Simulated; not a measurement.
Input and output of a band-structure calculation on In₂S₃ (R-3c) from a database structure (a plane-wave code, PBE). Cell and atoms come from a relaxation with r2SCAN.

Input file:
```yaml
crystal:
  lattice:
    - [3.301536635, 1.906143065, 5.9062515386]
    - [-3.301536635, 1.906143065, 5.9062515386]
    - [0.0, -3.8122861299, 5.9062515386]
  atoms:
    - { symbol: In, position: [0.8544161616, 0.8544161616, 0.8544161616] }
    - { symbol: In, position: [0.6455838384, 0.6455838384, 0.6455838384] }
    - { symbol: In, position: [0.1455838384, 0.1455838384, 0.1455838384] }
    - { symbol: In, position: [0.3544161616, 0.3544161616, 0.3544161616] }
    - { symbol: S, position: [0.0495542095, 0.75, 0.4504457905] }
    - { symbol: S, position: [0.75, 0.4504457905, 0.0495542095] }
    - { symbol: S, position: [0.4504457905, 0.0495542095, 0.75] }
    - { symbol: S, position: [0.9504457905, 0.25, 0.5495542095] }
    - { symbol: S, position: [0.5495542095, 0.9504457905, 0.25] }
    - { symbol: S, position: [0.25, 0.5495542095, 0.9504457905] }
kpoints:
  mp_grid: { grid: [6, 6, 6] }
  band_path:
    path:
      - [[0.0, 0.0, 0.0], [0.5, 0.5, 0.5], [0.7638955497898, 0.2361044502102, 0.5]]
      - [[0.5, -0.2361044502102, 0.2361044502102], [0.5, 2.908106373995e-17, 1.131732974873e-16], [0.0, 0.0, 0.0], [0.3680522251051, -0.3680522251051, 1.684053402464e-17]]
      - [[0.6319477748949, 3.45576866987e-17, 0.3680522251051], [0.5, 2.559563835531e-17, 0.5], [0.0, 0.0, 0.0]]
    npoints: 10
hamiltonian:
  xc: pbe
scf:
  occupations: { method: fermi_dirac, width: 0.02 }
  n_extra_bands: 6
output:
  forces: true
  stress: true
  eigenvalues: true
```

Command: `dft run input.yaml --threads 2 --pin off --max-ram 20275MiB --backend cpu --events-out ev --progress --plain --runs-dir out`. It took 14 s on 2 threads of AMD EPYC 7R13 Processor (Zen 3), with other jobs on the host, load about 4.2 per core; peak host memory 0.73 GiB.

Question: Predict the output.

Answer: Output, abridged:
```
scf.n_extra_bands = 6 over 44 filled bands (N_el = 88.0): the run solves 50 bands
Pseudopotential: In, paw, valence charge 13, recommended cutoff 420 eV (normal)
Pseudopotential: S, paw, valence charge 6, recommended cutoff 420 eV (normal)
Functional definition: PBE
Crystal: 10 atoms, lattice volume = 223.015 Å³
Basis set: ecut = 420 eV, 4345 PW (Γ)
Symmetry: 12 space group operations
Space group: R-3c (ITA 167)
k-points: 32 of 216
SCF 1 converged in 6 iterations: F = -27809.011052 eV  dr2 = 4.35e-8
Free energy (F): -27809.011052 eV
Fermi energy:    7.058743 eV
--- Per-component energies (eV) ---
  E_band       = -172.683799
  E_kinetic    = 1616.172899
  E_local      = -5814.847955
  E_nonlocal   = 1647.717564
  E_hartree    = 2279.207057
  E_xc         = -1440.140650
  E_vxc        = -917.895168
  E_paw        = -20234.279688
  E_vpaw       = -1262.245094
  E_ewald      = -5862.840393
--- Forces (eV/Å), atoms counted from 1 ---
  atom   1  In      0.00000      0.00000      0.02783
  atom   2  In      0.00000      0.00000    -0.02783
  atom   3  In      0.00000      0.00000    -0.02783
  atom   4  In      0.00000      0.00000      0.02783
  atom   5  S     -0.02168    -0.03755      0.00000
  atom   6  S     -0.02168      0.03755      0.00000
  atom   7  S       0.04336      0.00000      0.00000
  atom   8  S       0.02168      0.03755      0.00000
  atom   9  S     -0.04336      0.00000      0.00000
  atom  10  S       0.02168    -0.03755      0.00000
--- Stress (GPa, compression-positive) ---
        2.181709       0.000000       0.000000
        0.000000       2.181709       0.000000
        0.000000       0.000000       2.038076
  P = ⅓ Tr σ = 2.1338 GPa (21.338 kbar)
--- Band table (eV; the first three rows and the last of 32) ---
  k-point 0: bands = […, 6.2438, 6.2438, 6.5276, 6.5276, 6.5965, 6.5965, 7.2662, 9.1815, 9.7841, 11.7889, …]
  k-point 1: bands = […, 6.0942, 6.2062, 6.2462, 6.3699, 6.6388, 6.7153, 8.2150, 9.1518, 10.0631, 11.1695, …]
  k-point 2: bands = […, 5.8906, 5.9102, 6.0739, 6.1105, 6.6066, 6.7333, 9.0476, 9.2418, 9.6805, 10.5421, …]
  k-point 31: bands = […, 5.4045, 5.4045, 6.5235, 6.5235, 6.5235, 6.5235, 8.9785, 8.9785, 10.3139, 10.3139, …]
```
Only the leading digits can be foreseen; the rest is this run's record.

The rows of the band table are 0: (0, 0, 0) = Γ, 1: (0, 0, 1/6), 2: (0, 0, 1/3), 31: (-1/2, -1/2, -1/2) = T.

Levels along the path, in eV from the valence top (v1 is the last filled band, c1 the first empty one):

| point | distance (1/Å) | v2 | v1 | c1 | c2 |
| --- | --- | --- | --- | --- | --- |
| Γ | 0.00 | -0.22 | -0.22 | 0.45 | 2.37 |
| · | 0.11 | -0.20 | -0.20 | 0.87 | 2.32 |
| · | 0.21 | -0.21 | -0.21 | 1.50 | 2.24 |
| · | 0.32 | -0.24 | -0.24 | 1.85 | 2.45 |
| · | 0.43 | -0.26 | -0.26 | 1.96 | 2.47 |
| T | 0.53 | -0.29 | -0.29 | 2.16 | 2.16 |
| · | 0.63 | -0.31 | -0.31 | 2.23 | 2.23 |
| · | 0.73 | -0.37 | -0.37 | 2.38 | 2.38 |
| · | 0.83 | -0.44 | -0.44 | 2.54 | 2.54 |
| · | 0.93 | -0.42 | -0.42 | 2.61 | 2.61 |
| H₂ | 1.03 | -0.34 | -0.34 | 2.54 | 2.54 |
| H₀ | 1.03 | -0.34 | -0.34 | 2.54 | 2.54 |
| · | 1.08 | -0.31 | -0.31 | 2.47 | 2.47 |
| · | 1.17 | -0.29 | -0.29 | 2.35 | 2.35 |
| · | 1.26 | -0.25 | -0.25 | 2.29 | 2.29 |
| · | 1.35 | -0.21 | -0.21 | 2.28 | 2.28 |
| · | 1.44 | -0.18 | -0.18 | 2.28 | 2.28 |
| L | 1.48 | -0.18 | -0.18 | 2.28 | 2.28 |
| · | 1.54 | -0.20 | -0.15 | 2.22 | 2.39 |
| · | 1.66 | -0.21 | -0.09 | 2.22 | 2.51 |
| · | 1.77 | -0.19 | -0.06 | 1.96 | 2.29 |
| · | 1.89 | -0.17 | -0.11 | 1.28 | 2.34 |
| · | 2.00 | -0.21 | -0.19 | 0.60 | 2.36 |
| Γ | 2.06 | -0.22 | -0.22 | 0.45 | 2.37 |
| · | 2.13 | -0.25 | -0.16 | 0.66 | 2.37 |
| · | 2.27 | -0.26 | -0.04 | 1.51 | 2.33 |
| · | 2.41 | -0.25 | 0.00 | 2.22 | 2.26 |
| · | 2.55 | -0.31 | -0.08 | 2.08 | 2.61 |
| · | 2.69 | -0.41 | -0.18 | 2.20 | 2.55 |
| S₀ | 2.76 | -0.46 | -0.19 | 2.42 | 2.53 |
| S₂ | 2.76 | -0.46 | -0.19 | 2.42 | 2.53 |
| · | 2.81 | -0.40 | -0.19 | 2.54 | 2.60 |
| · | 2.86 | -0.32 | -0.18 | 2.58 | 2.68 |
| · | 2.91 | -0.26 | -0.17 | 2.63 | 2.69 |
| · | 2.96 | -0.23 | -0.17 | 2.68 | 2.70 |
| F | 3.01 | -0.21 | -0.16 | 2.70 | 2.70 |
| · | 3.14 | -0.37 | -0.21 | 2.46 | 2.81 |
| · | 3.27 | -0.43 | -0.21 | 2.26 | 2.60 |
| · | 3.40 | -0.22 | -0.20 | 1.84 | 2.34 |
| · | 3.54 | -0.23 | -0.14 | 1.03 | 2.35 |
| Γ | 3.67 | -0.22 | -0.22 | 0.45 | 2.37 |

PBE gives an indirect gap of 0.45 eV, from Γ–S₀ (0.45 of the way from Γ) to Γ; the least direct gap is 0.67 eV at Γ. The mean pressure at these positions is +2.13 GPa, compression counted positive. The largest force is 0.04 eV/Å.

Spin-unpolarised throughout; all numbers are computed.

No spin-orbit coupling is included; it can move band edges with weight on the heavy atoms by tenths of an eV.
